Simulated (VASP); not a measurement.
# EuS (Fm-3m) in VASP: electric field gradients with PBE

Aim: the electric field gradients of EuS with PBE.

Everything below comes from runs of VASP 6.6.1. Logs are shortened: lines on timing, memory, paths and dates and some standing lists are left out, and cuts for length are marked.

**The experiment to reproduce.**

“Crystal-field mediated electronic transitions of EuS up to 35 GPa”, 2022, pmc:8786971 reports, for a powder of EuS at 300 K: band gap 1.72 eV (optical).

The runs below are set against these values where they give the same quantity.

### 1 Starting point

Symmetry: Fm-3m, No. 225, cubic system. Conventional cell: a = 5.957 Å, b = 5.957 Å, c = 5.957 Å, α = 90.00°, β = 90.00°, γ = 90.00°. Eu (site symmetry m-3m) is surrounded by 6 S at 2.98 Å. S (site symmetry m-3m) has 6 Eu at 2.98 Å as nearest neighbours.

### 2 Electric field gradients, PBE, collinear spin, typed start

Contents of INCAR:

```
SYSTEM = EuS
  PREC = Accurate
  ENCUT = 520
  EDIFF = 1E-8
  ISMEAR = -1
  SIGMA = 0.03
  LREAL = .FALSE.
  LASPH = .TRUE.
  NELM = 150
  ALGO = Normal
  ISIF = 2
  LWAVE = .FALSE.
  LCHARG = .FALSE.
  ISPIN = 2
  MAGMOM = 7 0
  LORBIT = 11
  LMAXMIX = 6
  GGA = PE
  LEFG = .TRUE.
  NBANDS = 22
```

Contents of KPOINTS:

```
Automatic mesh
0
G
  12 12 12
  0 0 0
```

Contents of POSCAR:

```
EuS
1.0
    0.0000000000      2.9785000000      2.9785000000
    2.9785000000      0.0000000000      2.9785000000
    2.9785000000      2.9785000000      0.0000000000
Eu S
1 1
Direct
    0.0000000000      0.0000000000      0.0000000000
    0.5000000000      0.5000000000      0.5000000000
```

Potentials or basis: VASP PAW PBE potentials, release 64 (Eu, S).

Launch:

```sh
$ cat potpaw_PBE.64/Eu/POTCAR potpaw_PBE.64/S/POTCAR > POTCAR
$ mpirun -np 1 vasp_std > vasp.out
```

OUTCAR:

```text
SYSTEM = EuS
   PREC = Accurate
   ENCUT = 520
   EDIFF = 1E-8
   ISMEAR = -1
   LREAL = .FALSE.
   LASPH = .TRUE.
   NELM = 150
   ISIF = 2
   ISPIN = 2
   LORBIT = 11
   GGA = PE

 ion  position               nearest neighbor table
   1  0.000  0.000  0.000-   2 2.98   2 2.98   2 2.98   2 2.98   2 2.98   2 2.98
   2  0.500  0.500  0.500-   1 2.98   1 2.98   1 2.98   1 2.98   1 2.98   1 2.98

  LATTYP: Found a face centered cubic cell.
 ALAT       =     5.9570000000

  Lattice vectors:

 A1 = (   0.0000000000,   2.9785000000,   2.9785000000)
 A2 = (   2.9785000000,   0.0000000000,   2.9785000000)
 A3 = (   2.9785000000,   2.9785000000,   0.0000000000)

Analysis of symmetry for initial positions (statically):
=====================================================================
 Subroutine PRICEL returns:
 Original cell was already a primitive cell.

 Routine SETGRP: Setting up the symmetry group for a
 face centered cubic supercell.

 Subroutine GETGRP returns: Found 48 space group operations
 (whereof 48 operations were pure point group operations)
 out of a pool of 48 trial point group operations.

The static configuration has the point symmetry O_h .

Analysis of symmetry for dynamics (positions and initial velocities):
=====================================================================
 Subroutine PRICEL returns:
 Original cell was already a primitive cell.

 Routine SETGRP: Setting up the symmetry group for a
 face centered cubic supercell.

 Subroutine GETGRP returns: Found 48 space group operations
 (whereof 48 operations were pure point group operations)
 out of a pool of 48 trial point group operations.

The dynamic configuration has the point symmetry O_h .

Analysis of structural, dynamic, and magnetic symmetry:
=====================================================================
 Subroutine PRICEL returns:
 Original cell was already a primitive cell.

 Routine SETGRP: Setting up the symmetry group for a
 face centered cubic supercell.

 Subroutine GETGRP returns: Found 48 space group operations
[... 757 lines left out ...]
     21      10.4472      0.00000
     22      11.3732      0.00000

 [... further k-points ...]

 spin component 2

 k-point     1 :       0.0000    0.0000    0.0000
  band No.  band energies     occupation
      1     -34.1256      1.00000
      2     -13.6654      1.00000
      3     -13.6654      1.00000
      4     -13.6654      1.00000
      5      -9.1774      1.00000
      6       1.6704      1.00000
[... 589 lines left out ...]
     21      11.4798      0.00000
     22      12.2236      0.00000

 [... further k-points ...]

------------------------ aborting loop because EDIFF is reached ----------------------------------------

  FORCE on cell =-STRESS in cart. coord.  units (eV):
  Direction    XX          YY          ZZ          XY          YZ          ZX
  --------------------------------------------------------------------------------------
  -------------------------------------------------------------------------------------
  Total       -0.9251664     -0.9251664     -0.9251664      0.0000000     -0.0000000      0.0000000
  in kB      -28.0483691    -28.0483691    -28.0483691      0.0000000     -0.0000000      0.0000000
  external PRESSURE =     -28.0483691 kB  Pullay stress =       0.0000000 kB

 VOLUME and BASIS-vectors are now :
 -----------------------------------------------------------------------------
  energy-cutoff  :      520.00
  volume of cell :       52.85
      direct lattice vectors                 reciprocal lattice vectors
     0.000000000  2.978500000  2.978500000    -0.167869733  0.167869733  0.167869733
     2.978500000  0.000000000  2.978500000     0.167869733 -0.167869733  0.167869733
     2.978500000  2.978500000  0.000000000     0.167869733  0.167869733 -0.167869733

 POSITION                                       TOTAL-FORCE (eV/Angst)
 -----------------------------------------------------------------------------------
      0.00000      0.00000      0.00000         0.000000     -0.000000      0.000000
      2.97850      2.97850      2.97850        -0.000000      0.000000     -0.000000
 -----------------------------------------------------------------------------------
    total drift:                                0.000000     -0.000000     -0.000000

  FREE ENERGIE OF THE ION-ELECTRON SYSTEM (eV)
  ---------------------------------------------------
  free  energy   TOTEN  =       -19.8981333789 eV

  energy  without entropy=      -19.8950217120  energy(sigma->0) =      -19.89657755

 Electric field gradients (V/A^2)
---------------------------------------------------------------------
 ion       V_xx      V_yy      V_zz      V_xy      V_xz      V_yz
---------------------------------------------------------------------
   1       0.000    -0.000     0.000    -0.001    -0.001    -0.001
   2      -0.000     0.000    -0.000    -0.000    -0.000    -0.000
---------------------------------------------------------------------

 Electric field gradients after diagonalization (V/A^2)
 (convention: |V_zz| > |V_xx| > |V_yy|)
----------------------------------------------------------------------
 ion       V_xx      V_yy      V_zz     asymmetry (V_yy - V_xx)/ V_zz
----------------------------------------------------------------------
   1       0.001     0.001    -0.003       0.000
   2       0.000     0.000    -0.001       0.000
----------------------------------------------------------------------

           NMR quadrupolar parameters

 Cq : quadrupolar parameter    Cq=e*Q*V_zz/h
 eta: asymmetry parameters     (V_yy - V_xx)/ V_zz
 Q  : nuclear electric quadrupole moment in mb (millibarn)
----------------------------------------------------------------------
 ion       Cq(MHz)       eta       Q (mb)
----------------------------------------------------------------------
   1      -0.000       0.000       1.000
   2      -0.000       0.000       1.000
----------------------------------------------------------------------

 total charge

# of ion       s       p       d       f       tot
--------------------------------------------------
    1        2.027   5.757   0.305   6.657  14.746
    2        1.316   2.430   0.000   0.000   3.746
--------------------------------------------------
tot          3.343   8.188   0.305   6.657  18.492

 magnetization (x)

# of ion       s       p       d       f       tot
--------------------------------------------------
    1       -0.015  -0.114   0.093   6.626   6.591
    2       -0.007  -0.066   0.000   0.000  -0.073
--------------------------------------------------
tot         -0.022  -0.180   0.093   6.626   6.518
```

It took 83 s on 1 thread of Intel Xeon 6975P-C (Granite Rapids), shared host; peak memory 0.3 GiB.

What came out:

```
Free energy                                           : -19.8981 eV
Pressure                                              : -2.8 GPa
Band gap on the k mesh                                : none (metal or under the smearing width)
Net moment                                            : 6.99 μB per cell
Site moments                                          : Eu +6.59; S -0.07 μB
Valence electrons inside the program's atomic spheres : Eu 14.75; S 3.75
```

Levels at points of the mesh, in eV from the Fermi level:
Spin up:
```csv
k point,band 11,band 12,band 13,band 14,band 15,band 16,band 17,band 18,band 19,band 20
"(0.00, 0.00, 0.00)",-0.24,-0.24,0.08,0.08,0.08,0.80,1.07,1.07,1.07,1.95
"(0.50, 0.00, 0.00)",-0.37,-0.28,-0.28,-0.24,-0.23,2.94,3.22,3.64,3.64,6.54
"(0.50, 0.50, 0.00)",-0.31,-0.29,-0.29,-0.25,-0.07,-0.07,3.08,3.22,4.51,4.67
```
Spin down:
```tsv
k point	band 6	band 7	band 8	band 9	band 10	band 11
(0.00, 0.00, 0.00)	-2.62	-2.62	-2.62	1.43	1.85	1.85
(0.50, 0.00, 0.00)	-5.13	-3.74	-3.74	2.87	4.04	4.11
(0.50, 0.50, 0.00)	-3.75	-2.97	-2.97	-0.14	3.93	3.95
```

Electric field gradients, principal values (V/Å²):
| atom | Vxx | Vyy | Vzz |
| --- | --- | --- | --- |
| 1 Eu | 0.001 | 0.001 | -0.003 |
| 2 S | 0.000 | 0.000 | -0.001 |

Caveat: spin-orbit coupling is left out, which moves the levels of the heavy elements; a cell with one magnetic atom can't hold antiferromagnetic order, which such compounds often take; without U or exact exchange the f levels are misplaced, which can close gaps and shift moments and volumes. The state reached can hang on the start; a lower one may exist.

### 3 How close it comes

Step 2. Measured gap of EuS: 1.72 eV (optical; 300 K; powder; “Crystal-field mediated electronic transitions of EuS up to 35 GPa”, 2022, pmc:8786971). This calculation gives 0.00 eV (-1.72 eV). So large a miss can be the level of theory's own, or it may mean another phase, state or a wrong row. Spin-orbit coupling on Eu is left out. The value is that of PBE on a finite k mesh, which can miss the band edges, without temperature or zero-point motion. Semilocal functionals fall short of measured gaps as a rule. The run's magnetic order (collinear spin, typed start) needn't be the measured crystal's.
